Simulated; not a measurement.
## Ba6Ti5O18: frames of a relaxation, V_Ti, charge +0, atoms relaxed at the host's cell

Level of theory: PBE, collinear spin, scalar-relativistic; plane waves to 420 eV (PAW set soft_2), k-mesh 2×2×2 shifted by half a step.

Positions in Å and forces in eV/Å; free energies count from the last frame.

```
29
Lattice="3.973 0.000 -5.831 -3.973 0.000 -5.831 0.000 8.671 -2.915" Properties=species:S:1:pos:R:3:forces:R:3 pbc="T T T" step=1 dE=1.648eV
Ba    0.000    5.781   -5.783   -0.134   -0.006   -0.001
Ba    0.000    2.890   -2.867   -0.481    0.566   -0.145
Ba    0.000    0.000  -11.613   -0.420   -0.572   -0.096
Ba    0.000    5.781  -11.613    0.136    0.002   -0.060
Ba    0.000    2.890   -8.698    0.465    0.555   -0.171
Ba    0.000    8.671   -8.698    0.423   -0.578   -0.119
Ti    1.986    2.890   -5.688    0.025    0.104   -0.176
Ti   -1.986    0.000   -8.604    0.036   -0.103   -0.013
Ti   -1.986    5.781   -8.604   -0.029   -0.002   -0.545
Ti   -1.986    2.890   -5.688   -0.024    0.949    0.734
Ti    1.986    0.000   -8.604   -0.033   -1.069    0.456
O     1.983    7.138   -7.365   -0.028    0.688    0.717
O     1.986    4.287   -4.481   -0.035   -0.023    0.093
O    -1.986    1.397   -7.396   -0.001   -0.157   -0.132
O    -1.986    7.178   -7.396    0.052    0.065   -0.040
O    -1.986    4.287   -4.481    0.022   -1.519   -1.516
O     1.986    1.397   -7.396    0.005    0.508    0.344
O     1.975    4.385   -7.435    0.000   -0.644    0.927
O     1.986    1.494   -4.481   -0.005   -0.182    0.110
O    -1.986    7.275  -10.311   -0.015   -0.017    0.236
O    -1.986    4.384   -7.396    0.031   -0.081   -0.074
O    -1.986    1.494   -4.481    0.006   -0.154   -0.003
O     1.986    7.275  -10.311    0.016    1.594   -1.496
O     0.011    5.769   -8.911   -1.639    0.039    0.667
O     0.000    2.890   -5.924    0.357    0.020   -0.060
O     0.000    8.671   -5.924    0.347   -0.015   -0.068
O    -0.013    5.780   -3.038    1.588    0.014    0.540
O     0.000    2.890  -11.755   -0.352    0.016   -0.063
O     0.000    8.671  -11.755   -0.313    0.004   -0.048
```

```
29
Lattice="3.973 0.000 -5.831 -3.973 0.000 -5.831 0.000 8.671 -2.915" Properties=species:S:1:pos:R:3:forces:R:3 pbc="T T T" step=6 dE=0.091eV
Ba    0.017    5.777   -5.838   -0.022   -0.024    0.087
Ba   -0.097    3.015   -2.919    0.000    0.037    0.015
Ba   -0.114   -0.138  -11.657    0.023    0.036   -0.045
Ba   -0.003    5.781  -11.648    0.006   -0.041    0.076
Ba    0.085    3.006   -8.748    0.040    0.005   -0.006
Ba    0.078    8.579   -8.764    0.008   -0.031   -0.032
Ti    1.990    2.918   -5.724    0.031    0.088   -0.108
Ti   -1.980    0.049   -8.641    0.164    0.088    0.036
Ti   -1.971    5.788   -8.659   -0.025   -0.026   -0.150
Ti   -2.015    2.823   -5.820    0.008   -0.012    0.083
Ti    1.956    0.007   -8.744   -0.082   -0.045    0.010
O     1.882    7.414   -7.114    0.008   -0.004   -0.131
O     1.982    4.267   -4.407    0.030    0.036    0.082
O    -1.995    1.480   -7.390   -0.037   -0.030   -0.025
O    -1.969    7.239   -7.386   -0.003    0.025    0.070
O    -1.973    4.182   -4.642    0.018   -0.029   -0.035
O     2.031    1.368   -7.417    0.025    0.060    0.002
O     1.962    4.165   -7.117    0.020   -0.057   -0.034
O     1.988    1.459   -4.417    0.023   -0.158    0.098
O    -1.979    7.308  -10.240    0.016   -0.017    0.042
O    -1.972    4.339   -7.382    0.008    0.045    0.006
O    -1.967    1.438   -4.533   -0.007   -0.025    0.006
O     1.982    7.335  -10.481    0.022    0.067   -0.072
O    -0.127    5.779   -8.773   -0.117   -0.021   -0.019
O     0.043    2.792   -5.921   -0.036   -0.008    0.014
O     0.028    8.725   -5.926   -0.078    0.048    0.067
O     0.145    5.788   -2.899   -0.010   -0.004   -0.027
O    -0.009    2.812  -11.728   -0.046    0.007   -0.014
O    -0.004    8.740  -11.759    0.012   -0.009    0.002
```

```
29
Lattice="3.973 0.000 -5.831 -3.973 0.000 -5.831 0.000 8.671 -2.915" Properties=species:S:1:pos:R:3:forces:R:3 pbc="T T T" step=17 dE=0.000eV
Ba   -0.012    5.790   -5.850    0.004   -0.003    0.005
Ba   -0.081    3.024   -2.941    0.004    0.001   -0.001
Ba   -0.082   -0.119  -11.670    0.005   -0.004    0.001
Ba    0.009    5.790  -11.680   -0.001    0.001    0.005
Ba    0.080    3.025   -8.772   -0.005    0.000    0.001
Ba    0.081    8.552   -8.753   -0.005   -0.005   -0.001
Ti    1.985    2.962   -5.852   -0.002    0.003    0.005
Ti   -1.986    0.131   -8.782    0.003    0.012    0.020
Ti   -1.990    5.801   -8.731    0.011   -0.016   -0.007
Ti   -1.986    2.766   -5.808    0.001   -0.004    0.013
Ti    1.986    0.033   -8.703   -0.004    0.008   -0.013
O     1.986    7.378   -7.057    0.000   -0.017   -0.008
O     1.985    4.259   -4.424    0.001    0.000   -0.002
O    -1.987    1.449   -7.334    0.001    0.004    0.002
O    -1.988    7.235   -7.377    0.001   -0.001    0.004
O    -1.987    4.166   -4.653    0.000   -0.004   -0.010
O     1.986    1.416   -7.352   -0.001    0.009    0.006
O     1.985    4.182   -7.145    0.000   -0.006    0.002
O     1.986    1.408   -4.350   -0.002    0.009   -0.011
O    -1.984    7.221  -10.192   -0.003   -0.007    0.002
O    -1.984    4.353   -7.415   -0.003    0.006   -0.011
O    -1.987    1.418   -4.490    0.000    0.015   -0.009
O     1.985    7.347  -10.462    0.000   -0.008    0.001
O    -0.127    5.783   -8.794   -0.011    0.004    0.005
O     0.009    2.783   -5.895    0.005    0.000   -0.001
O    -0.007    8.757   -5.845   -0.004   -0.002   -0.001
O     0.126    5.782   -2.963    0.003    0.005    0.005
O    -0.010    2.784  -11.727   -0.006    0.001    0.000
O     0.006    8.759  -11.677    0.007   -0.002   -0.002
```

Caveats: a carrier lies in a band of the host or at its edge, so the energy may hold band filling.

Run times: 5 timed runs behind this took 4.9 s to 6.2 min of wall time each (median 14 s), on 8 threads of Arm Neoverse V2. For example: PBE single point (30 atoms), 5.4 s; PBE cell relaxation (5 atoms), 14 s; PBE phonon run, 26 s; PBE relaxation (29 atoms), 6.2 min. Launch command: `dft run input.yaml --threads 8 --pin off --max-ram 16384MiB --backend cpu --events-out ev --progress --plain --runs-dir out`. Each time covers all that its run computed. The machines were shared, so the times are rough. The program was a development build.
